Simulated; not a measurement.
# Vibrational response of TaRu

Theory: DFT PBE, scalar-relativistic, plane waves, PAW. Settings: 420 eV plane-wave cutoff, Γ-centred 14×14×14 mesh, Fermi-Dirac smearing of 0.15 eV. No spin polarisation. Phonons by linear response, acoustic sum rule imposed.

The cell, relaxed at this level:
```
Ta Ru
1.0
     3.17605    0.00000    0.00000
     0.00000    3.17605    0.00000
     0.00000    0.00000    3.17605
Ta Ru
1 1
Direct
  0.50000 0.50000 0.50000
  0.00000 0.00000 0.00000
```

In a metal, frequencies and elastic constants depend on the k mesh and the smearing, soft modes and shear constants most. Spin–orbit coupling is left out, which can shift energies with elements as heavy as these.

Optical modes at Γ; i marks an imaginary frequency:
```json
{"frequency (THz)": "4.13", "degeneracy": "3"}
```

All 3 optical modes at Γ are real: no displacement of atoms at fixed cell lowers the energy to second order. Strains and modes at other wave vectors aren't tested by this run.

Run time: a run of the PBE phonon calculation behind this took 1.7 min (wall time) on one thread of Intel Xeon at 2.5 GHz (Skylake/Cascade Lake), with a peak memory of 0.82 GiB. The host was shared with other jobs. The program was a development build.
